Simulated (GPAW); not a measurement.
# Sn (Fd-3m) in GPAW: notebook

The runs below take Sn through equation of state, with MS2, SCAN+D4.

Everything below comes from runs of GPAW 26.7.0. Logs are shortened: lines on timing, memory, paths and dates and some standing lists are left out, and cuts for length are marked. The log counts tension as positive stress, the text compression.

### Step 1. The crystal as given

It takes space group Fd-3m (No. 227, cubic). Conventional cell: a = 6.467 Å, b = 6.467 Å, c = 6.467 Å, α = 90.00°, β = 90.00°, γ = 90.00°. Sn (site symmetry -43m) has 4 Sn at 2.80 Å as nearest neighbours.

This isn't the form of Sn at room conditions, which is tetragonal (white tin).

### Step 2. Equation of state, MS2

run.py

```python
from ase import Atoms
from ase.eos import EquationOfState
from ase.io import Trajectory
from ase.units import GPa
from gpaw import GPAW, PW

atoms = Atoms(['Sn', 'Sn'],
              cell=[[0.0, 3.2333428, 3.2333428],
                    [3.2333428, 0.0, 3.2333428],
                    [3.2333428, 3.2333428, 0.0]],
              scaled_positions=[[0.75, 0.75, 0.75],
                                [0.5, 0.5, 0.5]],
              pbc=True)

traj = Trajectory('eos.traj', 'w')
volumes, energies = [], []
for x in [0.94, 0.96, 0.98, 1.0, 1.02, 1.04, 1.06]:
    a = atoms.copy()
    a.set_cell(atoms.cell * x**(1 / 3), scale_atoms=True)
    calc = GPAW(mode=PW(600),
                xc='MGGA_X_MS2+GGA_C_REGTPSS',
                kpts={'size': (6, 6, 6), 'gamma': True},
                occupations={'name': 'fermi-dirac', 'width': 0.05},
                nbands=24,
                convergence={'density': 1e-05, 'energy': 1e-05},
                maxiter=150,
                txt=f'eos-{x:.2f}.txt')
    a.calc = calc
    energies.append(a.get_potential_energy(force_consistent=True))
    volumes.append(a.get_volume())
    p = -a.get_stress()[:3].mean() / GPa
    calc.write(f'eos-{x:.2f}.gpw')
    traj.write(a)
    print(f'{x:.2f} {volumes[-1]:10.4f} A^3 {energies[-1]:14.6f} eV {p:9.3f} GPa', flush=True)

v0, e0, B = EquationOfState(volumes, energies, eos='birchmurnaghan').fit()
print(f'V0 = {v0:.4f} A^3, E0 = {e0:.6f} eV, B0 = {B / GPa:.2f} GPa')
```

Potentials or basis: GPAW PAW data sets (gpaw-data 1.2.1), pw.

Launch:

```
OMP_NUM_THREADS=1 python run.py
```

Output:

```text
__  _  _
 | _ |_)|_||  |
 |__||  | ||/\| - 26.7.0

Input parameters:
  mode=PW(ecut=600.0),
  convergence={'density': 1e-05, 'energy': 1e-05},
  kpts=MonkhorstPack(size=(6, 6, 6), gamma=True),
  maxiter=150,
  nbands=24,
  occupations=Occupations(name='fermi-dirac', width=0.05),
  xc=XC(name='MGGA_X_MS2+GGA_C_REGTPSS')

Diagonalizing LCAO Hamiltonian
Converting LCAO to pw mode

            Sn

       Sn

Atoms  # Å, Bohr magnetons
|   | symbol |        x |        y |        z |    initial magnetic moments |
|---|--------|----------|----------|----------|-----------------------------|
| 0 |     Sn | 4.784465 | 4.784465 | 4.784465 | ( 0.0000,  0.0000,  0.0000) |
| 1 |     Sn | 3.189644 | 3.189644 | 3.189644 | ( 0.0000,  0.0000,  0.0000) |

Unit cell  # Å
| periodic |        x |        y |        z |  lengths |    angles |
|----------|----------|----------|----------|----------|-----------|
|      yes | 0.000000 | 3.189644 | 3.189644 | 4.510837 | 60.000000 |
|      yes | 3.189644 | 0.000000 | 3.189644 | 4.510837 | 60.000000 |
|      yes | 3.189644 | 3.189644 | 0.000000 | 4.510837 | 60.000000 |

Number of symmetries: 24
Symmetry operations  # r_c * U_cc + t_c -> r_c
|    | kind |            matrix            |
|----|------|------------------------------|
|  0 |  E   |  1, 0, 0,  0, 1, 0,  0, 0, 1 |
|  1 |  σ   |  1, 0, 0,  0, 0, 1,  0, 1, 0 |
|  2 |  σ   |  1, 0,-1,  0, 1,-1,  0, 0,-1 |
|  3 |  C3  |  1, 0,-1,  0, 0,-1,  0, 1,-1 |
|  4 |  C3  |  1,-1, 0,  0,-1, 1,  0,-1, 0 |
|  5 |  σ   |  1,-1, 0,  0,-1, 0,  0,-1, 1 |
|  6 |  σ   |  0, 1, 0,  1, 0, 0,  0, 0, 1 |
|  7 |  C3  |  0, 1, 0,  0, 0, 1,  1, 0, 0 |
|  8 |  C2  |  0, 1,-1,  1, 0,-1,  0, 0,-1 |
|  9 |  S4  |  0, 1,-1,  0, 0,-1,  1, 0,-1 |
| 10 |  C3  |  0, 0, 1,  1, 0, 0,  0, 1, 0 |
| 11 |  σ   |  0, 0, 1,  0, 1, 0,  1, 0, 0 |
| 12 |  S4  |  0, 0,-1,  1, 0,-1,  0, 1,-1 |
| 13 |  C3  |  0, 0,-1,  0, 1,-1,  1, 0,-1 |
| 14 |  S4  |  0,-1, 1,  1,-1, 0,  0,-1, 0 |
| 15 |  C2  |  0,-1, 1,  0,-1, 0,  1,-1, 0 |
| 16 |  C3  |  0,-1, 0,  1,-1, 0,  0,-1, 1 |
| 17 |  S4  |  0,-1, 0,  0,-1, 1,  1,-1, 0 |
| 18 |  S4  | -1, 1, 0, -1, 0, 1, -1, 0, 0 |
| 19 |  C3  | -1, 1, 0, -1, 0, 0, -1, 0, 1 |
| 20 |  C3  | -1, 0, 1, -1, 1, 0, -1, 0, 0 |
| 21 |  S4  | -1, 0, 1, -1, 0, 0, -1, 1, 0 |
| 22 |  σ   | -1, 0, 0, -1, 1, 0, -1, 0, 1 |
| 23 |  C2  | -1, 0, 0, -1, 0, 1, -1, 1, 0 |

BZ-sampling:
  Number of BZ points: 216
  Number of IBZ points: 16

  Monkhorst-Pack size: [6, 6, 6]
  Monkhorst-Pack shift: [0.08333333333333333, 0.08333333333333333, 0.08333333333333333]

K-points  # in reciprocal-cell coordinates
|     |                                coordinates |     weight |
|-----|--------------------------------------------|------------|
|   0 | (  0.00000000,   0.00000000,   0.00000000) | 0.00462963 |
|   1 | (  0.16666667,   0.16666667,   0.00000000) | 0.02777778 |
|   2 | (  0.16666667,   0.16666667,   0.16666667) | 0.03703704 |
|   3 | (  0.33333333,   0.16666667,   0.16666667) | 0.05555556 |
|   4 | (  0.33333333,   0.33333333,  -0.33333333) | 0.05555556 |
|   5 | (  0.33333333,   0.33333333,   0.00000000) | 0.02777778 |
|   6 | (  0.33333333,   0.33333333,   0.16666667) | 0.11111111 |
|   7 | (  0.33333333,   0.33333333,   0.33333333) | 0.03703704 |
|   8 | (  0.50000000,   0.33333333,  -0.33333333) | 0.11111111 |
|   9 | (  0.50000000,   0.33333333,  -0.16666667) | 0.05555556 |
| ... |                                            |            |
|  15 | (  0.50000000,   0.50000000,   0.50000000) | 0.01851852 |

Plane wave coefficients: 2200
Cutoff: 600.0 eV

Spin-components: 1 (collinear spins)
Bands:           24
Projectors:      12
Spin-degeneracy: 2
Datatype:        complex128

Parallelization:
  kpt:    1
  domain: 1
  band:   1

Density:
  Valence electrons: 28.0
  Components: 1
  Grid points: [27 27 27]
  Charge: 0.0  # |e|

Potential:
  Grid points: [27 27 27]

species:
  Sn:
    name:    Tin
    Z:       50.0
    valence: 14
    core:    36
    charge:  0.0  # [|e|]
    compensation charges:
      type: gauss
      rc: 0.38  # [Å]
      lmax: 2
    cutoffs:
      filter: 2.23  # [Å]
      core: 2.35  # [Å]
    projectors
    | kind |    occ | energy [eV] | rcut [Å] |
    |------|--------|-------------|----------|
    |   5s |  2.000 |     -10.538 |    1.201 |
    |   5p |  2.000 |      -3.696 |    1.270 |
    |   4d | 10.000 |     -25.845 |    1.185 |
    |    s |        |      16.674 |    1.201 |
    |    p |        |      23.515 |    1.270 |
    |    d |        |       1.367 |    1.185 |

    Using partial waves for Sn as LCAO basis

Reference energy: -336021.386614  # eV

eigensolver:
  PPCG
  Converge bands: occupied
  niter=2

density mixing:
  MSR1-Mixer
  Pratt-step length: 0.05
  Maximum mixing coefficient: 0.75
  Old densities: 10
  SVD Regularization: 0.005
  Good broyden scale: 1.0
  Trust region scale: 1.0
  Backstep threshold: 4.0
  History deletion threshold: 6.0
  Fourier metric: weight=20.0, sigma=0.015

occupation numbers:
  Fermi-Dirac:
    width: 0.0500  # eV

poisson solver:
  ecut: 4800.0  # eV

xc functional:
  name: MGGA_X_MS2+GGA_C_REGTPSS with 2 nearest neighbor stencil

convergence criteria:
- Maximum integral of absolute [dens]ity change: 1e-05 electrons / valence electron
- Maximum [total energy] change in last 3 cyles: 1e-05 eV / valence electron
- Maximum integral of absolute [eigenst]ate change: 4e-08 eV^2 / valence electron
maximum number of iterations: 150

SCF iterations
|iter     | |      energy | eigst |  dens |
|---------|-|-------------|-------|-------|
|iter:   1| |   -4.924331 | +0.28 |       |
|iter:   2| |    4.680913 | -0.10 | -1.28 |
|iter:   3| |    4.703218 | -2.57 | -1.45 |
|iter:   4| |    4.734346 | -2.81 | -1.52 |
|iter:   5| |    4.738162 | -2.72 | -1.76 |
|iter:   6| |    4.739069 | -3.53 | -2.23 |
|iter:   7| |    4.740927 | -3.65 | -2.43 |
|iter:   8| |    4.740932 | -4.99 | -2.78 |
|iter:   9| |    4.741082c| -4.76 | -2.82 |
|iter:  10| |    4.741097c| -5.37 | -3.11 |
|iter:  11| |    4.741146c| -4.94 | -3.22 |
|iter:  12| |    4.741141c| -5.80 | -3.96 |
|iter:  13| |    4.741140c| -7.37 | -4.87 |
|iter:  14| |    4.741139c| -8.21c| -5.35c|

Converged in 14 steps
Energy contributions relative to reference atoms: (reference = -336021.386614)

Energy contributions:
  Kinetic:           9.763502
  Coulomb:          -8.009493
  Zero:             -0.200193
  External:          0.000000
  Xc:                3.188221
  Entropy:          -0.001794
  Spinorbit:         0.000000
  ----------------------------
  Free energy:       4.740243
  Extrapolated:      4.741139

dipole moment: (4.587224, 4.587224, 4.587224)  # |e|*Ang

Fermi level: 5.462
Eigenvalues  # (at kpt = [0.000, 0.000, 0.000])
| band index |      eig [eV] | occ [0-2] |
|------------|---------------|-----------|
|          0 |       -16.667 |     2.000 |
|        ... |               |           |
|          7 |       -16.243 |     2.000 |
|          8 |       -16.230 |     2.000 |
|          9 |       -16.230 |     2.000 |
|         10 |        -5.595 |     2.000 |
|         11 |         5.391 |     1.608 |
|         12 |         5.440 |     1.212 |
|         13 |         5.440 |     1.212 |
|         14 |         5.440 |     1.212 |
|         15 |         7.534 |     0.000 |
|         16 |         7.534 |     0.000 |
|         17 |         7.534 |     0.000 |
|         18 |        10.393 |     0.000 |
|         19 |        13.435 |     0.000 |
|         20 |        13.435 |     0.000 |
|         21 |        13.695 |     0.000 |
|         22 |        13.695 |     0.000 |
|         23 |        13.695 |     0.000 |

No gap
No difference between direct/indirect transitions

Stress tensor  # eV/Ang^3
|         x |         y |         z |
|-----------|-----------|-----------|
| -0.021959 |  0.000000 | -0.000000 |
|  0.000000 | -0.021959 |  0.000000 |
| -0.000000 |  0.000000 | -0.021959 |

# Writing to eos-0.96.gpw (mode='')
```

Run time: 11 min. Hardware: 1 thread of Arm Neoverse V1, shared host; peak memory 0.88 GiB.

What came out:

- Equilibrium volume: 34.79 Å³/atom (rough: see the caveat)
- Bulk modulus: 44 GPa (rough)

Energy against volume, from the lowest point:
```
volume (Å³/atom)  energy (meV/atom)
          31.775              41.50
          32.451              23.92
          33.127              11.43
          33.803               3.62
          34.479               0.00
          35.155               0.15
          35.831               3.66
```

Caveat: the PAW data sets were made with another functional, which shifts forces and pressure a little.

### Step 3. Equation of state, SCAN+D4

run.py, as its differences from that of step 2:

```diff
@@ -1,2 +1,3 @@
 from ase import Atoms
+from ase.calculators.mixing import SumCalculator
 from ase.eos import EquationOfState
@@ -4,2 +5,3 @@
 from ase.units import GPa
+from dftd4.ase import DFTD4
 from gpaw import GPAW, PW
@@ -20,3 +22,3 @@
     calc = GPAW(mode=PW(600),
-                xc='MGGA_X_MS2+GGA_C_REGTPSS',
+                xc='MGGA_X_SCAN+MGGA_C_SCAN',
                 kpts={'size': (6, 6, 6), 'gamma': True},
@@ -27,4 +29,4 @@
                 txt=f'eos-{x:.2f}.txt')
-    a.calc = calc
-    energies.append(a.get_potential_energy(force_consistent=True))
+    a.calc = SumCalculator([calc, DFTD4(method='scan')])
+    energies.append(a.get_potential_energy())
     volumes.append(a.get_volume())
```

Potentials or basis: GPAW PAW data sets (gpaw-data 1.2.1), pw.

Launch:

```
OMP_NUM_THREADS=1 python run.py
```

Output:

```text
__  _  _
 | _ |_)|_||  |
 |__||  | ||/\| - 26.7.0

Input parameters:
  mode=PW(ecut=600.0),
  convergence={'density': 1e-05, 'energy': 1e-05},
  kpts=MonkhorstPack(size=(6, 6, 6), gamma=True),
  maxiter=150,
  nbands=24,
  occupations=Occupations(name='fermi-dirac', width=0.05),
  xc=XC(name='MGGA_X_SCAN+MGGA_C_SCAN')

Diagonalizing LCAO Hamiltonian
Converting LCAO to pw mode

            Sn

       Sn

Atoms  # Å, Bohr magnetons
|   | symbol |        x |        y |        z |    initial magnetic moments |
|---|--------|----------|----------|----------|-----------------------------|
| 0 |     Sn | 4.751007 | 4.751007 | 4.751007 | ( 0.0000,  0.0000,  0.0000) |
| 1 |     Sn | 3.167338 | 3.167338 | 3.167338 | ( 0.0000,  0.0000,  0.0000) |

Unit cell  # Å
| periodic |        x |        y |        z |  lengths |    angles |
|----------|----------|----------|----------|----------|-----------|
|      yes | 0.000000 | 3.167338 | 3.167338 | 4.479292 | 60.000000 |
|      yes | 3.167338 | 0.000000 | 3.167338 | 4.479292 | 60.000000 |
|      yes | 3.167338 | 3.167338 | 0.000000 | 4.479292 | 60.000000 |

Number of symmetries: 24
Symmetry operations  # r_c * U_cc + t_c -> r_c
|    | kind |            matrix            |
|----|------|------------------------------|
|  0 |  E   |  1, 0, 0,  0, 1, 0,  0, 0, 1 |
|  1 |  σ   |  1, 0, 0,  0, 0, 1,  0, 1, 0 |
|  2 |  σ   |  1, 0,-1,  0, 1,-1,  0, 0,-1 |
|  3 |  C3  |  1, 0,-1,  0, 0,-1,  0, 1,-1 |
[... 121 lines left out ...]

convergence criteria:
- Maximum integral of absolute [dens]ity change: 1e-05 electrons / valence electron
- Maximum [total energy] change in last 3 cyles: 1e-05 eV / valence electron
- Maximum integral of absolute [eigenst]ate change: 4e-08 eV^2 / valence electron
maximum number of iterations: 150

SCF iterations
|iter     | |      energy | eigst |  dens |
|---------|-|-------------|-------|-------|
|iter:   1| |  -61.844012 | +0.06 |       |
|iter:   2| |  -60.963601 | -1.05 | -1.44 |
|iter:   3| |-239343.290605 | +5.05 | -1.42 |
|iter:   4| |   30.445208 | +3.28 | +1.46 |
|iter:   5| |  -59.514092 | +1.29 | -0.77 |
|iter:   6| |  -60.647742 | -0.48 | -1.66 |
|iter:   7| |  -60.640839 | -1.63 | -1.80 |
|iter:   8| |  -60.634845 | -2.72 | -2.23 |
|iter:   9| |  -60.635450 | -3.70 | -2.73 |
|iter:  10| |  -60.635560 | -4.48 | -3.15 |
|iter:  11| |  -60.635555c| -5.69 | -3.92 |
|iter:  12| |  -60.635555c| -6.49 | -4.43 |
|iter:  13| |  -60.635555c| -7.10 | -4.56 |
|iter:  14| |  -60.635555c| -7.97c| -5.13c|

Converged in 14 steps
Energy contributions relative to reference atoms: (reference = -336021.386614)

Energy contributions:
  Kinetic:          16.877331
  Coulomb:         -14.568215
  Zero:             -0.115614
  External:          0.000000
  Xc:              -62.827988
  Entropy:          -0.002136
  Spinorbit:         0.000000
  ----------------------------
  Free energy:     -60.636623
  Extrapolated:    -60.635555

dipole moment: (4.538423, 4.538423, 4.538423)  # |e|*Ang

Fermi level: 5.584
Eigenvalues  # (at kpt = [0.000, 0.000, 0.000])
| band index |      eig [eV] | occ [0-2] |
|------------|---------------|-----------|
|          0 |       -16.946 |     2.000 |
|        ... |               |           |
|          4 |       -16.873 |     2.000 |
|          5 |       -16.493 |     2.000 |
|          6 |       -16.493 |     2.000 |
|          7 |       -16.493 |     2.000 |
|          8 |       -16.461 |     2.000 |
|          9 |       -16.461 |     2.000 |
[... 8 lines left out ...]
|         18 |        11.075 |     0.000 |
|         19 |        14.050 |     0.000 |
|        ... |               |           |
|         23 |        14.396 |     0.000 |

No gap
No difference between direct/indirect transitions

Stress tensor  # eV/Ang^3
|         x |         y |         z |
|-----------|-----------|-----------|
| -0.032081 |  0.000000 |  0.000000 |
|  0.000000 | -0.032081 |  0.000000 |
|  0.000000 |  0.000000 | -0.032081 |

# Writing to eos-0.94.gpw (mode='')
```

It took 12 min on 1 thread of Arm Neoverse V1, shared host; peak memory 0.86 GiB.

Results:

```yaml
Equilibrium_volume: "34.71 Å³/atom (rough: see the caveat)"
Bulk_modulus: 43 GPa (rough)
```

Energy against volume, from the lowest point:
```tsv
volume (Å³/atom)	energy (meV/atom)
31.775	39.35
32.451	22.28
33.127	10.42
33.803	3.16
34.479	0.00
35.155	0.56
35.831	4.38
```

Caveat: the PAW data sets were made with another functional, which shifts forces and pressure a little.
